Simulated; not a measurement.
**MnN: what changed settings do**

The reference input for the program (plane-wave DFT with PAW):

```yaml
crystal:
  lattice:
    - [0.0, 2.068693, 2.068693]
    - [2.068693, 0.0, 2.068693]
    - [2.068693, 2.068693, 0.0]
  atoms:
    - { symbol: Mn, position: [0.0, 0.0, 0.0], spin: 4.0 }
    - { symbol: "N", position: [0.5, 0.5, 0.5] }
basis:
  ecutwfc: 420
kpoints:
  mp_grid: { grid: [6, 6, 6] }
hamiltonian:
  xc: pbe
scf:
  occupations: { method: gaussian, width: 0.1 }
  lower_state_search: "off"
output:
  forces: true
  stress: true
  eigenvalues: true
  populations: true
magnetization:
  spin_polarized: true
```

Command:

```bash
dft run input.yaml --threads 1 --pin off --max-ram 1331MiB --backend cpu --events-out ev --progress --plain --runs-dir out
```

The run converges in 10 SCF iterations on 16 irreducible k-points: pressure -5.34 GPa, no gap, cell moment 2.84 μB.

These settings were drawn at random to show what each does; none of the numbers is a converged property of the crystal. Each trial's input is given as a difference from the reference's; energies are extrapolated to zero smearing where there is one, and pressure is positive in compression. Charged cells sit in a uniform background, and their pressures hang on that convention.

**Question.** Trial 1:

```diff
 crystal:
   atoms:
-    - { symbol: Mn, position: [0.0, 0.0, 0.0], spin: 4.0 }
+    - { symbol: Mn, position: [0.0, 0.0, 0.0], spin: 2.8 }
+total_charge: -0.1
 basis:
-  ecutwfc: 420
+  ecutwfc: "15 Ha"
 kpoints:
-  mp_grid: { grid: [6, 6, 6] }
+  mp_grid: { grid: [2, 2, 2] }
 hamiltonian:
+  hubbard: { sites: [{ species: Mn, l: d, u_eff: 2.0 }] }
 scf:
-  occupations: { method: gaussian, width: 0.1 }
+  occupations: { method: fermi_dirac, width: 0.032 }
+  n_extra_bands: 0
+  max_iter: 40
```

What does the program give?

**Answer.** The program refuses the input:

```text
Error: inconsistent input (scf.n_extra_bands): n_bands = 11 cannot host the net starting moment |Σ_I m_I| = 2.8000 μB: with N_el = 20.1 the majority spin channel must hold (N_el + |M|)/2 = 11.4500 electrons at no more than one per band — at least 12 bands (11 bands cap the reachable moment at 2·n_bands − N_el = 1.9000 μB) …
```

Next try, with these keys changed back:

```diff
 scf:
-  n_extra_bands: 0
```

The run converges in 12 SCF iterations on 3 irreducible k-points: pressure 3.58 GPa (with the neutralising background of the charged cell), no gap, cell moment 3.35 μB. It warns that the cutoff lies under the recommended one, 420 eV for these potentials; that the count of filled bands differs between k-points. Under a U the state reached may not be the lowest.

**Question.** Trial 2:

```diff
 crystal:
   atoms:
-    - { symbol: Mn, position: [0.0, 0.0, 0.0], spin: 4.0 }
+    - { symbol: Mn, position: [0.0, 0.0, 0.0] }
 scf:
-  lower_state_search: "off"
 output:
-  populations: true
-magnetization:
-  spin_polarized: true
```

How does this run end?

**Answer.** The run converges in 6 SCF iterations on 16 irreducible k-points: energy 340 meV per atom above the reference, pressure -25.84 GPa, no gap.

**Question.** Trial 3 (origin moved):

```diff
 crystal:
   atoms:
-    - { symbol: Mn, position: [0.0, 0.0, 0.0], spin: 4.0 }
-    - { symbol: "N", position: [0.5, 0.5, 0.5] }
+    - { symbol: Mn, position: [0.903, 0.859, 0.675] }
+    - { symbol: "N", position: [1.403, 1.359, 1.175] }
 basis:
-  ecutwfc: 420
+  ecutwfc: "8 Ha"
 scf:
-  occupations: { method: gaussian, width: 0.1 }
-  lower_state_search: "off"
+  occupations: { method: fermi_dirac, width: "3000 K" }
 output:
-  populations: true
-magnetization:
-  spin_polarized: true
```

What happens?

**Answer.** The run converges in 8 SCF iterations on 16 irreducible k-points: energy 3.64 eV per atom above the reference (the smearing is far too wide for the extrapolation to zero width), pressure -40.78 GPa (unreliable at so low a cutoff), no gap. It warns that the cutoff lies under the recommended one, 420 eV for these potentials.

**Question.** Trial 4:

```diff
 crystal:
   atoms:
-    - { symbol: Mn, position: [0.0, 0.0, 0.0], spin: 4.0 }
+    - { symbol: Mn, position: [0.0, 0.0, 0.0], spin: 2.8 }
 basis:
-  ecutwfc: 420
+  ecutwfc: 260
 hamiltonian:
+  dispersion: d4
```

What happens?

**Answer.** The run converges in 12 SCF iterations on 16 irreducible k-points: pressure -11.39 GPa, no gap, cell moment 2.94 μB. It warns that the cutoff lies under the recommended one, 420 eV for these potentials.

**Question.** Trial 5 (volume scaled):

```diff
 crystal:
   lattice:
-    - [0.0, 2.068693, 2.068693]
-    - [2.068693, 0.0, 2.068693]
-    - [2.068693, 2.068693, 0.0]
+    - [0.0, 2.035762039, 2.035762039]
+    - [2.035762039, 0.0, 2.035762039]
+    - [2.035762039, 2.035762039, 0.0]
   atoms:
-    - { symbol: Mn, position: [0.0, 0.0, 0.0], spin: 4.0 }
+    - { symbol: Mn, position: [0.0, 0.0, 0.0], spin: 2.8 }
 kpoints:
-  mp_grid: { grid: [6, 6, 6] }
+  mp_grid: { kspacing: 0.31 }
 hamiltonian:
-  xc: pbe
+  xc: pw92
```

What happens?

**Answer.** The run converges in 12 SCF iterations on 35 irreducible k-points: pressure -15.87 GPa, no gap, cell moment 2.64 μB.

**Question.** Trial 6:

```diff
 crystal:
   atoms:
-    - { symbol: Mn, position: [0.0, 0.0, 0.0], spin: 4.0 }
+    - { symbol: Mn, position: [0.0, 0.0, 0.0], spin: 2.8 }
 basis:
-  ecutwfc: 420
+  ecutwfc: -300
 scf:
-  occupations: { method: gaussian, width: 0.1 }
+  occupations: { method: gaussian, width: 0.032 }
+  mixing: { beta: 0.063, ndim: 3 }
+  initial_density: { chi_scale: 0, normalization: atom }
+  max_iter: 86
```

How does this run end?

**Answer.** The program refuses the input:

```text
Error: invalid value for `basis.ecutwfc`: must be finite and > 0; got -300 eV
```

Next try, with these keys changed back:

```diff
 basis:
-  ecutwfc: -300
+  ecutwfc: 420
```

The run converges in 21 SCF iterations on 16 irreducible k-points: energy 0.30 meV per atom below the reference, pressure -5.83 GPa, no gap, cell moment 2.82 μB.

**Question.** Trial 7:

```diff
 crystal:
   atoms:
-    - { symbol: Mn, position: [0.0, 0.0, 0.0], spin: 4.0 }
+    - { symbol: Mn, position: [0.0, 0.0, 0.0], spin: 2.8 }
 kpoints:
-  mp_grid: { grid: [6, 6, 6] }
+  mp_grid: { grid: [3, 4, 7] }
```

How does this run end?

**Answer.** The run converges in 13 SCF iterations on 43 irreducible k-points: energy 11.8 meV per atom below the reference, pressure -3.25 GPa, no gap, cell moment 2.97 μB. It warns that the mesh lowers the symmetry.

Run times: 8 of the runs behind this (inputs of 2 atoms) took 2.1 to 8.9 s of wall time each (median 4.7 s), on one thread (processor not recorded). For example: PBE single point (5 runs), 2.1 to 8.3 s each; PBE+U single point, 4.2 s; PBE+D4 single point, 5.1 s. This isn't a like-for-like benchmark. The program was a development build.
